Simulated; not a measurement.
Runs of the program on Sc. It takes space group P6_3/mmc (No. 194, hexagonal). The conventional cell has a = 3.309 Å, b = 3.309 Å, c = 5.273 Å, α = 90.00°, β = 90.00°, γ = 120.00°. Sc (site symmetry -6m2) has 12 Sc at 3.26 to 3.31 Å as nearest neighbours.

```tsv
level	cutoff (eV)	pressure (GPa)
r2SCAN	167	-0.1
PBEsol	167	(a)
PBE	167	-0.7
LDA	168	-5.3
```

Alike in all rows: task band structure; potentials or basis all-electron LAPW, scalar-relativistic; no spin polarisation; cell as given; k mesh 9 × 9 × 5; smearing fermi-dirac 0.05 eV; basis error allowed 0.001 eV/atom.

Q: Estimate the missing entries.

A: (a) -2.8.

Time and hardware: 4 timed runs behind this (inputs of 2 atoms) needed 6.4 to 8.4 s of wall time each, on one thread of Arm Neoverse V2. The hosts were shared, and the program was a development build.
